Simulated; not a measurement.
**Ti2Ag under changes of volume**

One of the cells (17.095 Å³/atom); the others are scaled copies at fixed shape and fractional positions:

```
Ag Ti
1.0
    -1.47266    1.47266    5.91196
     1.47266   -1.47266    5.91196
     1.47266    1.47266   -5.91196
Ag Ti
1 2
Direct
  0.00000 0.00000 0.00000
  0.67151 0.67151 0.00000
  0.32849 0.32849 0.00000
```

The cell comes from a database or a generator and needn't be the stable form of this composition.

```yaml
Program: an electronic-structure code
Functional: LDA
Potentials_or_basis: built-in PAW
Cutoff: "420 eV (not typed: the program's choice for these potentials)"
k_mesh: 13 × 13 × 13
Occupations: fermi-dirac, width 0.05 eV
Spin: no spin polarisation
```

```csv
volume (Å³/atom),energy over the lowest point (meV/atom),pressure (GPa),largest force (eV/Å)
16.070,0.00,-0.3,0.088
16.412,3.59,-3.0,0.048
16.753,12.76,-5.5,0.006
17.095,26.89,-7.7,0.035
17.437,45.47,-9.7,0.076
17.779,68.02,-11.4,0.117
18.121,?,?,?
```

Q: What does the run at 18.121 Å³/atom give?

A: Energy over the lowest point 94.11 meV/atom; pressure -13.0 GPa; largest force 0.158 eV/Å.

Worked out: A Birch-Murnaghan fit of order 3 (a polynomial in V^(-2/3)) to the other rows has its minimum at 16.04 Å³/atom, just outside them, with B0 = V·E''(V) = 139 GPa and B' = 4.4 at fixed shape and positions, which overstates the stiffness. It gives 94.09 meV/atom at 18.121 Å³/atom, against the run's 94.11, and -dE/dV = -13.0 GPa, against -13.0.

Energies are extrapolated to zero smearing.

Caveats: the PAW data sets come from PBE, with cores solved anew for the run's functional, which leaves a small shift of forces and pressure.

Timing: 7 timed runs behind this (LDA single point; inputs of 3 atoms) took 6.8 to 12 s of wall time each (median 7.4 s), on 2 threads of Arm Neoverse V1. Launch command: `dft run input.yaml --threads 2 --pin off --max-ram 5632MiB --backend cpu --events-out ev --progress --plain --runs-dir out`. The hosts were shared, so the times are rough. The program was a development build.
